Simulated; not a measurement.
# How far is PAW off for Hf₂Au?

```
Hf Au
1.0
    -1.61545    1.61545    5.80285
     1.61545   -1.61545    5.80285
     1.61545    1.61545   -5.80285
Hf Au
2 1
Cartesian
  0.0000 0.0000 3.9459
  0.0000 0.0000 7.6598
  0.0000 0.0000 0.0000
```

Atoms are numbered in the order listed.

The cell is COD entry 1510176, as deposited and not checked against the literature; nothing was relaxed.

Spin polarisation is left out, and whether a magnetic state lies lower isn't shown here.

No spin–orbit coupling, which matters for the heavy atoms here.

All numbers are computed: DFT, PBEsol, PAW with the program's default frozen-core files, scalar-relativistic; DFT, PBEsol, all-electron LAPW, scalar-relativistic.

For PAW: a Γ-centred 14×14×14 k mesh, Fermi–Dirac smearing of 0.05 eV, cutoff 420 eV, no spin polarisation; the PAW files were made with PBE, and the program remakes their frozen cores for this functional. LAPW targets a basis error of 0.5 meV/atom. The runs share mesh, smearing and spin set-up. Plane-wave (PAW) pressures include the program's estimate of the Pulay term.

Stress and pressure are positive in compression.

Levels count from the Fermi level.

PAW results:

```
                       quantity     PAW
                 pressure (GPa)   -2.45
                stress xx (GPa)   -2.42
                stress zz (GPa)   -2.51
         force on Hf1, z (eV/Å)  -0.387
 highest filled level at S (eV)  -0.242
   lowest empty level at S (eV)   0.511
highest filled level at S0 (eV)  -0.242
  lowest empty level at S0 (eV)   0.511
 highest filled level at P (eV)  -1.782
   lowest empty level at P (eV)   0.391
```

Task: What does full-potential LAPW give for the same quantities?

Result: 
```csv
quantity,LAPW
pressure (GPa),-2.44
stress xx (GPa),-2.41
stress zz (GPa),-2.50
"force on Hf1, z (eV/Å)",-0.385
highest filled level at S (eV),-0.243
lowest empty level at S (eV),0.511
highest filled level at S0 (eV),-0.243
lowest empty level at S0 (eV),0.511
highest filled level at P (eV),-1.781
lowest empty level at P (eV),0.391
```

Run times: of two timed runs behind this (inputs of 3 atoms), the shorter took 68 s of wall time and the longer 7 min, on one thread of Arm Neoverse V2. Launch command: `dft run input.yaml --threads 1 --pin off --max-ram 4096MiB --backend cpu --events-out ev --progress --plain --runs-dir out`. The hosts were shared with other jobs. The program was a development build.
